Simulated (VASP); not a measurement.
Crystal: HfSi2.

```
CELL_PARAMETERS angstrom
1.83600 -7.28500 0.00000
1.83600 7.28500 0.00000
0.00000 0.00000 3.64100
ATOMIC_POSITIONS crystal
Hf 0.10600 0.89400 0.25000
Hf 0.89400 0.10600 0.75000
Si 0.75000 0.25000 0.25000
Si 0.25000 0.75000 0.75000
Si 0.44100 0.55900 0.25000
Si 0.55900 0.44100 0.75000
```

| Quantity | Value |
| --- | --- |
| Program | VASP 6.6.1 |
| Task | relaxation of cell and atoms |
| Functional | optB88-vdW |
| Potentials or basis | VASP PAW PBE potentials, release 64 (Hf_pv, Si) |
| Cutoff | 600 eV |
| k mesh | 8 × 8 × 7 |
| Occupations | fermi-dirac, width 0.05 eV |
| Spin | no spin polarisation |

At the start: pressure 2.6 GPa; volume 16.23 Å³/atom.

Problem. How do energy, volume and symmetry change on relaxing?

Solution. Over 11 steps the energy falls by 11.7 meV/atom and the volume is 16.58 Å³/atom (+2.1 %); space group Cmcm (No. 63, to 0.05 Å).

Step by step:
| step | energy change (eV) | largest force (eV/Å) | pressure (GPa) | volume (Å³) |
| --- | --- | --- | --- | --- |
| 1 | 0.0000 | 0.6828 | 2.63 | 97.40 |
| 2 | -0.0349 | 0.3663 | -2.48 | 101.20 |
| 3 | -0.0403 | 0.4495 | -1.19 | 100.15 |
| 4 | -0.0622 | 0.1723 | -0.32 | 99.55 |
| 5 | -0.0650 | 0.0185 | 0.13 | 99.26 |
| 6 | -0.0687 | 0.0645 | 0.07 | 99.37 |
| 7 | -0.0692 | 0.0915 | 0.04 | 99.42 |
| 8 | -0.0699 | 0.0276 | -0.03 | 99.51 |
| 9 | -0.0699 | 0.0120 | -0.06 | 99.54 |
| 10 | -0.0699 | 0.0054 | 0.08 | 99.45 |
| 11 | -0.0700 | 0.0066 | 0.03 | 99.49 |

Final structure:
```
Hf Si
1.0
     1.84280   -7.37028    0.00000
     1.84280    7.37028    0.00000
     0.00000    0.00000    3.66247
Hf Si
2 4
Direct
  0.10639 0.89361 0.25000
  0.89361 0.10639 0.75000
  0.74961 0.25039 0.25000
  0.25039 0.74961 0.75000
  0.44639 0.55361 0.25000
  0.55361 0.44639 0.75000
```

Caveat: the PAW data sets were made with another functional, which shifts forces and pressure a little.

The optB88-vdW cell relaxation behind this (6 atoms in its input) took 33 min of wall time on one MPI rank of Intel Xeon Platinum 8488C (Sapphire Rapids). The command was `mpirun -np 1 vasp_std > vasp.out`. The host was shared with other jobs.
